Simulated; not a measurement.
SrAs2Ru2:

```
CELL_PARAMETERS angstrom
-2.08740 2.08740 5.70048
2.08740 -2.08740 5.70048
2.08740 2.08740 -5.70048
ATOMIC_POSITIONS crystal
Ru 0.75000 0.25000 0.50000
Ru 0.25000 0.75000 0.50000
Sr 0.00000 0.00000 0.00000
As 0.35678 0.35678 0.00000
As 0.64322 0.64322 0.00000
```

The cell is a database's computed one.

| Property | Result |
| --- | --- |
| Program | unnamed code |
| Task | relaxation of cell and atoms |
| Functional | PBEsol |
| Dispersion | D4 |
| Potentials or basis | built-in PAW |
| Cutoff | 420 eV (not typed: the program's choice for these potentials) |
| k mesh | 9 × 9 × 9 |
| Occupations | fermi-dirac, width 0.05 eV |
| Spin | no spin polarisation |

At the start: volume 19.87 Å³/atom.

How do energy, volume and symmetry change on relaxing?

It ends after 7 steps and the volume is 18.49 Å³/atom (-7.0 %); space group I4/mmm (No. 139, to 0.05 Å).

Step by step:
| step | energy change (eV) | largest force (eV/Å) | volume (Å³) |
| --- | --- | --- | --- |
| 1 | 0.0000 | 0.0588 | 99.35 |
| 2 | -0.0616 | 0.2606 | 91.12 |
| 3 | -0.0962 | 0.0601 | 93.42 |
| 4 | -0.1014 | 0.0110 | 93.01 |
| 5 | -0.1032 | 0.0180 | 92.30 |
| 6 | -0.1033 | 0.0013 | 92.44 |
| 7 | -0.1023 | 0.0013 | 92.44 |

Final structure:
```
Ru Sr As
1.0
    -2.08060    2.08060    5.33880
     2.08060   -2.08060    5.33880
     2.08060    2.08060   -5.33880
Ru Sr As
2 1 2
Direct
  0.75000 0.25000 0.50000
  0.25000 0.75000 0.50000
  0.00000 0.00000 0.00000
  0.36321 0.36321 0.00000
  0.63679 0.63679 0.00000
```

Caveat: the plane-wave basis is chosen anew once the cell has moved, so the energies of steps on either side of that aren't comparable; pairwise dispersion overbinds metals, which lowers pressure and volume; the PAW data sets come from PBE, with cores solved anew for the run's functional, which leaves a small shift of forces and pressure.

The PBEsol+D4 cell relaxation behind this (5 atoms in its input) took 60 s on 2 threads of Intel Xeon Platinum 8259CL (Skylake/Cascade Lake), with a peak memory of 0.69 GiB. The command was `dft run input.yaml --threads 2 --pin off --max-ram 5632MiB --backend cpu --events-out ev --progress --plain --runs-dir out`. The host was shared, so the time is rough. The program was a development build.
